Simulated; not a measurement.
The system is Te2Au.

```xyz
3
Lattice="3.5974 -2.2073 0.0000 3.5974 2.2073 0.0000 -0.0034 0.0000 5.0703" Properties=species:S:1:pos:R:3 pbc="T T T"
Au    0.0000    0.0000    0.0000
Te    2.2326    0.0000    3.6084
Te    4.9587    0.0000    1.4619
```

```yaml
Program: an electronic-structure code
Task: relaxation of cell and atoms
Functional: BLYP
Dispersion: D4
Potentials_or_basis: built-in PAW
Cutoff: "420 eV (not typed: the program's choice for these potentials)"
k_mesh: 7 × 7 × 5
Occupations: fermi-dirac, width 0.05 eV
Spin: no spin polarisation
```

At the start: volume 26.84 Å³/atom.

Question: Where does the relaxation end?

Answer: It ends after 7 steps and the volume is 26.42 Å³/atom (-1.6 %); space group C2/m (No. 12, to 0.05 Å).

Step by step:
```tsv
step	energy change (eV)	largest force (eV/Å)	volume (Å³)
1	0.0000	0.4667	80.52
2	-0.0394	0.1273	80.69
3	-0.0583	0.1591	79.83
4	-0.0690	0.0586	79.65
5	-0.0703	0.0021	79.41
6	-0.0704	0.0081	79.25
7	-0.0701	0.0080	79.25
```

Final structure:
```
Au Te
1.0
     3.64214   -2.09726    0.01515
     3.64214    2.09726    0.01515
     0.01794    0.00000    5.18754
Au Te
1 2
Direct
  0.00000 0.00000 0.00000
  0.32467 0.32467 0.70525
  0.67533 0.67533 0.29475
```

Caveat: the plane-wave basis is chosen anew once the cell has moved, so the energies of steps on either side of that aren't comparable; the PAW data sets come from PBE, with cores solved anew for the run's functional, which leaves a small shift of forces and pressure.

Cost: the BLYP+D4 cell relaxation behind this (3 atoms in its input) took 29 s of wall time on 2 threads of Intel Xeon Platinum 8488C (Sapphire Rapids), with a peak memory of 0.5 GiB. Command: `dft run input.yaml --threads 2 --pin off --max-ram 5632MiB --backend cpu --events-out ev --progress --plain --runs-dir out`. The host was shared, and the program was a development build.
